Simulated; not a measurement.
The system is HfPbO3.

```
Pb Hf O
1.0
     4.15548    0.00000    0.00000
     0.00000    4.15548    0.00000
     0.00000    0.00000    4.15548
Pb Hf O
1 1 3
Direct
  0.00000 0.00000 0.00000
  0.50000 0.50000 0.50000
  0.50000 0.50000 0.00000
  0.50000 0.00000 0.50000
  0.00000 0.50000 0.50000
```

The cell comes from a database or a generator and needn't be the stable form of this composition.

Base run:

- Program: an electronic-structure code
- Functional: HSE06
- Potentials or basis: built-in PAW
- Cutoff: 420 eV (not typed: the program's choice for these potentials)
- k mesh: 4 × 4 × 4
- Occupations: fermi-dirac, width 0.05 eV
- Spin: no spin polarisation

Its results: band gap on the k mesh 3.50 eV, direct; pressure -2.8 GPa.

Question: The run is repeated on the same cell with these changes: functional from HSE06 to B3LYP. What comes out?

Answer: Band gap on the k mesh 3.97 eV, direct; pressure 1.6 GPa.

Caveats: spin-orbit coupling is left out, which as a rule narrows the gap of such compounds by several tenths of an eV; the PAW data sets come from PBE, with cores solved anew for the run's functional, which leaves a small shift of forces and pressure; the thresholds are loose for stress.

A k mesh can miss the band edges.

Wall time of the runs with 5 atoms in the input: B3LYP single point, 46 s on 2 threads of Intel Xeon at 2.7 GHz; HSE06 single point, 61 s on 2 threads of AMD EPYC (Zen 3). The times give a sense of scale, and aren't a controlled comparison. The hosts were shared, and the program was a development build.
